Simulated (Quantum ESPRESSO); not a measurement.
# Ir3Rh2 in Quantum ESPRESSO: work function with PBE

Aim: the work function of Ir3Rh2 with PBE.

Program: Quantum ESPRESSO 7.5. These are calculated values, not measurements. Logs are shortened: lines on timing, memory, paths and dates and some standing lists are left out, and cuts for length are marked.

### 1 The slab as given

The cell holds a slab with vacuum, 5 atoms: a = 2.709 Å, b = 2.709 Å, c = 23.836 Å, α = 90.00°, β = 90.00°, γ = 120.00°.

### 2 Work function, PBE

Input file pw.in:

```
&CONTROL
  calculation = 'scf'
  prefix = 'pwscf'
  outdir = './tmp'
  pseudo_dir = './pseudo'
  tprnfor = .true.
  disk_io = 'low'
/
&SYSTEM
  ibrav = 0
  celldm(1) = 8
  nat = 5
  ntyp = 2
  ecutwfc = 88
  nbnd = 55
  occupations = 'smearing'
  smearing = 'fd'
  degauss = 0.00367493
/
&ELECTRONS
  conv_thr = 5d-09
  electron_maxstep = 150
  mixing_beta = 0.3
  mixing_mode = 'local-TF'
/
ATOMIC_SPECIES
Ir   192.2170 Ir.upf
Rh   102.9055 Rh.upf
CELL_PARAMETERS alat
  0.6398731169407  -0.0000000000000   0.0000000000000
 -0.3199365584619   0.5541463744645   0.0000000000000
  0.0000000000000   0.0000000000000   5.6304348320588
ATOMIC_POSITIONS crystal
Ir     0.6666666667    0.3333333333    0.3146503413
Rh     0.0000000000    0.0000000000    0.4073251707
Ir     0.3333333333    0.6666666667    0.5000000000
Rh     0.6666666666    0.3333333333    0.5926748293
Ir     0.0000000000    0.0000000000    0.6853496587
K_POINTS automatic
11 11 1 0 0 0
```

Input file pp_density.in:

```
&INPUTPP
  prefix = 'pwscf'
  outdir = './tmp'
  filplot = 'density.dat'
  plot_num = 0
/
&PLOT
  nfile = 1
  filepp(1) = 'density.dat'
  iflag = 3
  output_format = 6
  fileout = 'density.cube'
/
```

Input file pp_potential.in:

```
&INPUTPP
  prefix = 'pwscf'
  outdir = './tmp'
  filplot = 'potential.dat'
  plot_num = 11
/
&PLOT
  nfile = 1
  filepp(1) = 'potential.dat'
  iflag = 3
  output_format = 6
  fileout = 'potential.cube'
/
```

Input file pp_elf.in:

```
&INPUTPP
  prefix = 'pwscf'
  outdir = './tmp'
  filplot = 'elf.dat'
  plot_num = 8
/
&PLOT
  nfile = 1
  filepp(1) = 'elf.dat'
  iflag = 3
  output_format = 6
  fileout = 'elf.cube'
/
```

Potentials or basis: PseudoDojo 0.4.1 SR PBE standard.

Launch:

```console
$ OMP_NUM_THREADS=1 pw.x -in pw.in > pw.out
$ OMP_NUM_THREADS=1 pp.x -in pp_density.in > pp_density.out
$ OMP_NUM_THREADS=1 pp.x -in pp_potential.in > pp_potential.out
$ OMP_NUM_THREADS=1 pp.x -in pp_elf.in > pp_elf.out
```

pw.out:

```text
This program is part of the open-source Quantum ESPRESSO suite
     for quantum simulation of materials; please cite
[... 9 lines left out ...]
     --------------------
     sticks:   dense  smooth     PW     G-vecs:    dense   smooth      PW
     Sum         649     649    187               114197   114197   18091

     Using Slab Decomposition

     bravais-lattice index     =            0
     lattice parameter (alat)  =       8.0000  a.u.
     unit-cell volume          =    1022.1868 (a.u.)^3
     number of atoms/cell      =            5
     number of atomic types    =            2
     number of electrons       =        85.00
     number of Kohn-Sham states=           55
     kinetic-energy cutoff     =      88.0000  Ry
     charge density cutoff     =     352.0000  Ry
     scf convergence threshold =      5.0E-09
     mixing beta               =       0.3000
     number of iterations used =            8  local-TF  mixing
     Exchange-correlation= PBE
                           (   1   4   3   4   0   0   0)

     celldm(1)=   8.000000  celldm(2)=   0.000000  celldm(3)=   0.000000
     celldm(4)=   0.000000  celldm(5)=   0.000000  celldm(6)=   0.000000

     crystal axes: (cart. coord. in units of alat)
               a(1) = (   0.639873  -0.000000   0.000000 )
               a(2) = (  -0.319937   0.554146   0.000000 )
               a(3) = (   0.000000   0.000000   5.630435 )

     reciprocal axes: (cart. coord. in units 2 pi/alat)
               b(1) = (  1.562810  0.902289 -0.000000 )
               b(2) = (  0.000000  1.804577 -0.000000 )
               b(3) = ( -0.000000 -0.000000  0.177606 )

     PseudoPot. # 1 for Ir read from file:
     Ir.upf
     Pseudo is Norm-conserving + core correction, Zval = 17.0
     Generated using ONCVPSP code by D. R. Hamann
     Using radial grid of 1310 points,  8 beta functions with:
                l(1) =   0
                l(2) =   0
                l(3) =   1
                l(4) =   1
                l(5) =   2
                l(6) =   2
                l(7) =   3
                l(8) =   3

     PseudoPot. # 2 for Rh read from file:
     Rh.upf
     Pseudo is Norm-conserving + core correction, Zval = 17.0
     Generated using ONCVPSP code by D. R. Hamann
     Using radial grid of 1568 points,  6 beta functions with:
                l(1) =   0
                l(2) =   0
                l(3) =   1
                l(4) =   1
                l(5) =   2
                l(6) =   2

     atomic species   valence    mass     pseudopotential
     Ir               17.00   192.21700     Ir( 1.00)
     Rh               17.00   102.90550     Rh( 1.00)

     12 Sym. Ops., with inversion, found ( 6 have fractional translation)

   Cartesian axes

     site n.     atom                  positions (alat units)
         1        Ir     tau(   1) = (   0.3199366   0.1847155   1.7716182  )
         2        Rh     tau(   2) = (   0.0000000   0.0000000   2.2934178  )
         3        Ir     tau(   3) = (  -0.0000000   0.3694309   2.8152174  )
         4        Rh     tau(   4) = (   0.3199366   0.1847155   3.3370170  )
         5        Ir     tau(   5) = (   0.0000000   0.0000000   3.8588166  )

     number of k points=    16  Fermi-Dirac smearing, width (Ry)=  0.0037
                       cart. coord. in units 2pi/alat
        k(    1) = (   0.0000000   0.0000000   0.0000000), wk =   0.0165289
        k(    2) = (   0.0000000   0.1640525   0.0000000), wk =   0.0991736
        k(    3) = (   0.0000000   0.3281050   0.0000000), wk =   0.0991736
        k(    4) = (   0.0000000   0.4921575   0.0000000), wk =   0.0991736
        k(    5) = (   0.0000000   0.6562099   0.0000000), wk =   0.0991736
        k(    6) = (   0.0000000   0.8202624   0.0000000), wk =   0.0991736
[... 8 lines left out ...]
        k(   15) = (   0.4262209   0.7382362   0.0000000), wk =   0.0991736
        k(   16) = (   0.4262209   0.9022887   0.0000000), wk =   0.0991736

     Dense  grid:   114197 G-vectors     FFT dimensions: (  36,  36, 270)

     Initial potential from superposition of free atoms

     starting charge      84.9983, renormalised to      85.0000

     negative rho (up, down):  1.574E-05 0.000E+00
     Starting wfcs are   50 randomized atomic wfcs +    5 random wfcs

     Self-consistent Calculation

     iteration #  1     ecut=    88.00 Ry     beta= 0.30
     Davidson diagonalization with overlap
     ethr =  1.00E-02,  avg # of iterations =  6.7

     total energy              =   -1159.94333245 Ry
     estimated scf accuracy    <       1.87520490 Ry

     iteration #  2     ecut=    88.00 Ry     beta= 0.30
     Davidson diagonalization with overlap
     ethr =  2.21E-03,  avg # of iterations =  1.0

     total energy              =   -1160.00679857 Ry
     estimated scf accuracy    <       0.15842107 Ry

     iteration #  3     ecut=    88.00 Ry     beta= 0.30
     Davidson diagonalization with overlap
     ethr =  1.86E-04,  avg # of iterations =  1.9

     total energy              =   -1159.98535199 Ry
     estimated scf accuracy    <       0.09612995 Ry

     iteration #  4     ecut=    88.00 Ry     beta= 0.30
     Davidson diagonalization with overlap
     ethr =  1.13E-04,  avg # of iterations =  3.4

     total energy              =   -1159.99246364 Ry
     estimated scf accuracy    <       0.00823324 Ry

     iteration #  5     ecut=    88.00 Ry     beta= 0.30
     Davidson diagonalization with overlap
     ethr =  9.69E-06,  avg # of iterations =  7.3

     total energy              =   -1159.99262352 Ry
     estimated scf accuracy    <       0.00457288 Ry

     iteration #  6     ecut=    88.00 Ry     beta= 0.30
     Davidson diagonalization with overlap
     ethr =  5.38E-06,  avg # of iterations =  2.5

     total energy              =   -1159.99215593 Ry
     estimated scf accuracy    <       0.00195091 Ry

     iteration #  7     ecut=    88.00 Ry     beta= 0.30
     Davidson diagonalization with overlap
     ethr =  2.30E-06,  avg # of iterations =  8.1
[... 47 lines left out ...]
     iteration # 13     ecut=    88.00 Ry     beta= 0.30
     Davidson diagonalization with overlap
     ethr =  6.11E-09,  avg # of iterations =  2.0

     negative rho (up, down):  4.715E-05 0.000E+00

     total energy              =   -1159.99210908 Ry
     estimated scf accuracy    <       0.00000034 Ry

     iteration # 14     ecut=    88.00 Ry     beta= 0.30
     Davidson diagonalization with overlap
     ethr =  3.99E-10,  avg # of iterations =  2.2

     negative rho (up, down):  1.591E-06 0.000E+00

     total energy              =   -1159.99211056 Ry
     estimated scf accuracy    <       0.00000017 Ry

     iteration # 15     ecut=    88.00 Ry     beta= 0.30
     Davidson diagonalization with overlap
     ethr =  2.03E-10,  avg # of iterations =  4.9

     negative rho (up, down):  6.294E-07 0.000E+00

     total energy              =   -1159.99211072 Ry
     estimated scf accuracy    <          7.9E-09 Ry

     iteration # 16     ecut=    88.00 Ry     beta= 0.30
     Davidson diagonalization with overlap
     ethr =  9.34E-12,  avg # of iterations =  2.7

     End of self-consistent calculation

          k = 0.0000 0.0000 0.0000 ( 14361 PWs)   bands (ev):

   -84.5266 -83.9928 -83.9928 -70.6009 -70.6007 -41.3277 -41.0119 -41.0119
   -40.6924 -40.6917 -40.5023 -40.5023 -40.5023 -40.5023 -38.5461 -38.5175
   -38.1662 -38.1662 -38.1656 -38.1656  -1.0923   0.0166   0.2975   1.7089
     1.9869   4.7193   4.8108   4.8108   4.8462   5.1467   5.2181   5.2181
     5.3965   5.3965   5.5591   5.5591   5.5681   5.5681   6.2481   7.2542
     7.2542   7.3013   7.3013   8.0597   8.0597   8.1759   8.7309   8.7309
     8.8255   9.0677   9.0677  13.5569  13.8961  14.9327  16.5217

          k = 0.0000 0.1641 0.0000 ( 14293 PWs)   bands (ev):

   -84.5230 -83.9892 -83.9892 -70.5955 -70.5953 -41.3200 -41.0623 -41.0239
   -40.6853 -40.6847 -40.5520 -40.5520 -40.5142 -40.5142 -38.5402 -38.5144
   -38.2075 -38.2072 -38.1763 -38.1756  -0.7727   0.3353   0.6293   1.9608
     2.2455   4.4249   4.5065   4.7460   5.0430   5.1029   5.1609   5.2671
     5.3761   5.4127   5.6086   5.6195   5.7626   5.8137   5.8444   6.9500
     7.0105   7.3253   7.3826   7.3923   7.6175   8.0720   8.6319   8.7195
     9.0738   9.8076  10.6168  13.7846  14.1493  15.1390  16.7447

          k = 0.0000 0.3281 0.0000 ( 14299 PWs)   bands (ev):

   -84.5135 -83.9797 -83.9797 -70.5810 -70.5808 -41.2994 -41.1958 -41.0559
   -40.6858 -40.6856 -40.6643 -40.6641 -40.5460 -40.5460 -38.5249 -38.5062
   -38.3187 -38.3164 -38.2031 -38.2022   0.0816   1.1509   1.4642   2.5364
     2.8569   3.7781   4.0684   4.2932   4.6355   4.9229   5.1622   5.2110
     5.3715   5.5198   5.7851   5.8395   6.1565   6.2338   6.2411   6.5207
     6.6420   6.9892   7.0537   7.4528   7.8396   8.0657   8.6865   9.0972
     9.5380  11.1260  12.3604  14.4431  14.9070  15.7133  17.3905

          k = 0.0000 0.4922 0.0000 ( 14263 PWs)   bands (ev):

   -84.5010 -83.9673 -83.9673 -70.5620 -70.5619 -41.3677 -41.2726 -41.0976
   -40.8542 -40.8542 -40.6408 -40.6407 -40.5873 -40.5873 -38.5062 -38.4958
   -38.4619 -38.4570 -38.2380 -38.2368   1.0365   1.9233   2.0836   2.6779
     2.9672   3.2754   3.6267   4.2624   4.4289   4.7868   5.1808   5.3912
     5.5269   5.6703   5.6900   5.9443   6.1676   6.7265   7.0128   7.0688
     7.3471   7.4660   7.7693   7.9837   8.1709   8.3582   8.6615   9.1368
    10.4249  12.3587  13.9939  15.4554  16.1127  16.6067  18.2542

          k = 0.0000 0.6562 0.0000 ( 14223 PWs)   bands (ev):

   -84.4895 -83.9558 -83.9558 -70.5444 -70.5444 -41.5226 -41.2481 -41.1356
   -41.0075 -41.0074 -40.6251 -40.6251 -40.6179 -40.6178 -38.5930 -38.5851
   -38.4911 -38.4825 -38.2700 -38.2685   1.3242   2.0110   2.2294   2.3503
     2.4424   2.9287   3.2243   3.9782   4.6444   5.0570   5.3018   5.3678
     5.5033   6.0673   6.5906   6.9031   7.1505   7.1943   7.9217   8.2150
     8.2335   8.5033   8.5174   8.6791   8.9593   8.9679   9.1779   9.3249
    11.2466  13.4434  15.4393  16.7183  17.4163  17.8052  18.0311
[... 81 lines left out ...]
          k = 0.2841 0.8203 0.0000 ( 14233 PWs)   bands (ev):

   -84.4795 -83.9459 -83.9459 -70.5292 -70.5292 -41.5589 -41.2695 -41.2265
   -41.0435 -41.0435 -40.7574 -40.7574 -40.5978 -40.5978 -38.6235 -38.6156
   -38.4781 -38.4720 -38.3805 -38.3796   2.1210   2.2468   2.7992   2.9216
     3.1374   3.2743   3.4850   3.8088   4.1045   4.6257   5.0401   5.3148
     5.4029   5.9254   6.2106   6.5334   6.7168   7.0452   7.6735   7.9545
     8.1175   8.4495   8.8585   8.9882   9.2796  12.1250  12.6291  13.2558
    14.0469  14.7345  15.7990  15.9162  16.3491  18.0030  18.5682

          k = 0.4262 0.7382 0.0000 ( 14220 PWs)   bands (ev):

   -84.4790 -83.9454 -83.9454 -70.5284 -70.5284 -41.5136 -41.3249 -41.2254
   -40.9988 -40.9987 -40.8122 -40.8121 -40.5967 -40.5967 -38.5856 -38.5784
   -38.4754 -38.4734 -38.4271 -38.4243   2.5718   2.6833   2.9455   3.2423
     3.5610   3.6184   3.8618   3.9397   4.2599   4.2719   4.8062   5.0299
     5.5214   5.5820   5.6351   5.6512   6.5494   6.8194   7.2015   7.3678
     7.7566   8.3638   8.8901   8.9849   9.2514  12.2896  12.8138  13.5512
    14.7231  15.7839  16.2895  16.3449  16.7784  17.6199  18.1387

          k = 0.4262 0.9023 0.0000 ( 14188 PWs)   bands (ev):

   -84.4767 -83.9430 -83.9430 -70.5249 -70.5249 -41.4982 -41.3800 -41.2203
   -40.9836 -40.9836 -40.8667 -40.8666 -40.5920 -40.5920 -38.5726 -38.5664
   -38.4752 -38.4722 -38.4704 -38.4680   2.6039   2.8756   3.1394   3.2602
     3.3562   3.7088   3.7343   4.1191   4.1968   4.4759   4.8303   5.0691
     5.3772   5.5403   5.8431   5.9019   6.5232   6.9074   7.2403   7.4234
     8.2806   8.4048   8.6313   8.8054   8.9174  13.6953  13.9029  14.6773
    14.9340  15.3616  15.7093  16.4766  16.4783  17.4742  17.7372

     the Fermi energy is     8.3330 ev

!    total energy              =   -1159.99211074 Ry
     estimated scf accuracy    <          3.1E-09 Ry
     smearing contrib. (-TS)   =      -0.00394812 Ry
     internal energy E=F+TS    =   -1159.98816262 Ry

     The total energy is F=E-TS. E is the sum of the following terms:
     one-electron contribution =   -9051.99312720 Ry
     hartree contribution      =    4539.27282988 Ry
     xc contribution           =    -206.57746108 Ry
     ewald contribution        =    3559.30959578 Ry

     convergence has been achieved in  16 iterations

     Forces acting on atoms (cartesian axes, Ry/au):

     atom    1 type  1   force =     0.00000000   -0.00000000    0.00621322
     atom    2 type  2   force =     0.00000000   -0.00000000   -0.00974897
     atom    3 type  1   force =     0.00000000   -0.00000000    0.00000000
     atom    4 type  2   force =     0.00000000    0.00000000    0.00974897
     atom    5 type  1   force =     0.00000000    0.00000000   -0.00621322

     Total force =     0.016349     Total SCF correction =     0.000118

=------------------------------------------------------------------------------=
   JOB DONE.
=------------------------------------------------------------------------------=
```

Run time: 3.9 min. Hardware: 1 thread of Intel Xeon 6975P-C (Granite Rapids), shared host; peak memory 0.39 GiB.

Results:

- Free energy: -15782.4967 eV
- Largest force: 0.251 eV/Å
- Band gap on the k mesh: none (metal or under the smearing width)
- Work function of the upper face: 5.54 eV
- Work function of the lower face: 5.54 eV

Forces in eV/Å, atoms in the order of the input:
```
Ir   0.000  0.000  0.160
Rh   0.000  0.000 -0.251
Ir   0.000  0.000  0.000
Rh   0.000  0.000  0.251
Ir   0.000  0.000 -0.160
```

Levels at points of the mesh, in eV from the Fermi level:
```tsv
k point	band 39	band 40	band 41	band 42	band 43	band 44	band 45	band 46
(0.00, 0.00, 0.00)	-2.08	-1.08	-1.08	-1.03	-1.03	-0.27	-0.27	-0.16
```

The run has no spin-orbit coupling, so splittings on Ir are missing.
